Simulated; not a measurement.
Crystal: SiO2 (Cristobalite).

```
Si O
1.0
     4.98200    0.00000    0.00000
     0.00000    4.98200    0.00000
     0.00000    0.00000    6.96300
Si O
4 8
Direct
  0.79897 0.20103 0.75000
  0.70103 0.70103 0.50000
  0.20103 0.79897 0.25000
  0.29897 0.29897 0.00000
  0.10347 0.23989 0.82187
  0.26011 0.60347 0.07187
  0.89653 0.76011 0.32187
  0.73989 0.39653 0.57187
  0.60347 0.26011 0.92813
  0.76011 0.89653 0.67813
  0.39653 0.73989 0.42813
  0.23989 0.10347 0.17813
```

Base run:

- Program: an electronic-structure code
- Functional: PBE
- Potentials or basis: built-in PAW
- Cutoff: 300 eV
- Density cutoff: 1200 eV
- k mesh: 6 × 6 × 4
- Occupations: fermi-dirac, width 0.05 eV
- Spin: no spin polarisation

Its results: band gap on the k mesh 5.70 eV, direct; pressure 6.2 GPa; largest force 0.410 eV/Å.

The run is repeated on the same cell with these changes: cutoff from 300 eV to 420 eV (not typed: the program's choice for these potentials); k mesh from 6 × 6 × 4 to 3 × 3 × 3. What comes out?

Band gap on the k mesh 5.76 eV, direct; pressure 6.3 GPa; largest force 0.410 eV/Å.

Caveats: some runs use coarse meshes; the cell was measured hot, at 340 K; the pressure holds a Pulay correction of +20.3 GPa for the finite cutoff (some runs); the cutoff lies under the one recommended for these potentials (some runs); odd divisions of the mesh miss points on the zone boundary, where band edges often lie, so the gap on the mesh can be too wide (some runs).

A k mesh can miss the band edges.

Cost: of two timed runs behind this (PBE single point; inputs of 12 atoms), the shorter needed 2.1 s of wall time and the longer 3.2 s, on 4 threads of Intel Xeon Platinum 8259CL (Skylake/Cascade Lake). Launch command: `dft run input.yaml --threads 4 --pin off --max-ram 11264MiB --backend cpu --events-out ev --progress --plain --runs-dir out`. The hosts were shared, and the program was a development build.
